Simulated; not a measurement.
# Swapping elements in the structure of CaSe

The calculation used DFT PBE, scalar-relativistic, plane waves, PAW. Run with 420 eV cutoff, 8×8×8 k-mesh, Gaussian smearing of 0.02 eV, no spin polarisation.

Reference structure (relaxed):

Space group Fm-3m (No. 225). a = 5.958 Å, b = 5.958 Å, c = 5.958 Å, α = 90.00°, β = 90.00°, γ = 90.00°
| atom | site | symmetry | x | y | z |
| --- | --- | --- | --- | --- | --- |
| Ca | 4a | m-3m | 0.0000 | 0.0000 | 0.0000 |
| Se | 4b | m-3m | 0.5000 | 0.0000 | 0.0000 |

Each substitution replaces an element on all its sites; cell and atoms are then relaxed within the symmetry of the start. The crystals needn't be the stable forms of their compositions. Mesh and smearing follow each crystal's size and gap, and all runs are without spin polarisation. Gaps are Kohn–Sham gaps over the whole zone.

Energies of formation count from the elements' standard states in the same functional (gases as molecules, bromine and mercury as crystals, carbon as graphite, phosphorus as black phosphorus), at zero temperature and without zero-point motion.

Spin-orbit coupling is left out, which matters for the bands and energies of heavy elements.

**Question.** Rank these by volume per atom, smallest first.
A. BeS (Ca→Be, Se→S)
B. BeSe (Ca→Be)
C. BaO (Ca→Ba, Se→O)
D. CdSe (Ca→Cd)
E. CaSe (the start)
F. CaS (Se→S)
G. MgSe (Ca→Mg)

**Answer.** A (12.40 Å³), B (14.89 Å³), G (20.89 Å³), C (21.65 Å³), F (23.30 Å³), D (23.61 Å³), E (26.44 Å³).

**Question.** Rank them by formation energy in this structure, most negative first.
A. MgSe (Ca→Mg)
B. CaS (Se→S)
C. BeSe (Ca→Be)
D. BaO (Ca→Ba, Se→O)
E. CaSe (the start)
F. BeS (Ca→Be, Se→S)
G. CdSe (Ca→Cd)

**Answer.** D (-2.519 eV/atom), B (-2.171 eV/atom), E (-2.031 eV/atom), A (-1.241 eV/atom), F (-0.508 eV/atom), G (-0.485 eV/atom), C (-0.249 eV/atom).

Run times: 20 of the runs behind this took 0.95 to 39 s of wall time each (median 3.7 s), on 1 to 10 threads of Intel Xeon 6975P-C (Granite Rapids) or Intel Xeon Platinum 8259CL (Skylake/Cascade Lake), where recorded. Some hosts were shared, and the program was a development build.
